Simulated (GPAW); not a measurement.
Runs of GPAW 26.7.0 on KBr. It takes space group Fm-3m (No. 225, cubic). The conventional cell has a = 6.600 Å, b = 6.600 Å, c = 6.600 Å, α = 90.00°, β = 90.00°, γ = 90.00°. Br (site symmetry m-3m) is surrounded by 6 K at 3.30 Å. Around K (site symmetry m-3m) lie 6 Br at 3.30 Å. 

| task | level | potentials or basis | spin | cell | k mesh | cutoff (eV) | maxiter | optimizer | fmax | max steps | convergence | gap on the mesh (eV) | pressure (GPa) |
| --- | --- | --- | --- | --- | --- | --- | --- | --- | --- | --- | --- | --- | --- |
| relaxation of cell and atoms | RPBE | the program's PAW data sets (release 1.2.1) made for this functional, pw | off | relaxed | 7 × 7 × 7 | 600 | 150 | BFGS | 0.05 eV/Å | 60 | density=1e-05 forces=0.0001 | 4.41 | 0.0 |
| single point | LDA | JTH PAW 2.0, LDA, pw | off | as given | 6 × 6 × 6 | 500 | 80 | - | - | - | - | (b) | -1.6 |
| band structure | PBE | GPAW PAW data sets (gpaw-data 1.2.1), pw | SOC, no magnetisation | as given | 5 × 5 × 5 | 600 | 150 | - | - | - | - | 4.27 | 0.7 |
| band structure | revPBE | the program's PAW data sets (release 1.2.1) made for this functional, pw | off | as given | 7 × 7 × 7 | 600 | 150 | - | - | - | - | 4.73 | 1.8 |
| band structure | PBE | GPAW PAW data sets (gpaw-data 1.2.1), pw | off | as given | 7 × 7 × 7 | 600 | 150 | - | - | - | - | (a) | 0.7 |

Alike in all rows: smearing fermi-dirac 0.05 eV.

Problem. Fill in the values left out.

Solution. (a) 4.44; (b) 4.03.

Caveats: the real-space grid changes only in steps as the cell moves (some runs); an odd mesh through Γ misses points on the zone boundary, where band edges often lie (some runs); the cutoff is short for stress and forces, so pressures can be off by a GPa or more (some runs); the program truncates these outside data sets (some runs); spin-orbit coupling was added after a scalar SCF, so levels and gaps hold it while energy, forces, pressure and moments don't (some runs); this program's spin-orbit splittings come out too wide for heavy elements (some runs).

A k mesh can miss the band edges, and rows without SOC leave out spin-orbit coupling on Br.

Wall times with 2 atoms in the input: LDA single point, 11 s; RPBE cell relaxation, 50 s; PBE band structure (2 runs), 51 to 73 s each; revPBE band structure, 81 s. They ran on one thread of Arm Neoverse V1 or Arm Neoverse V2. Each time covers all that its run computed. The hosts were shared with other jobs.
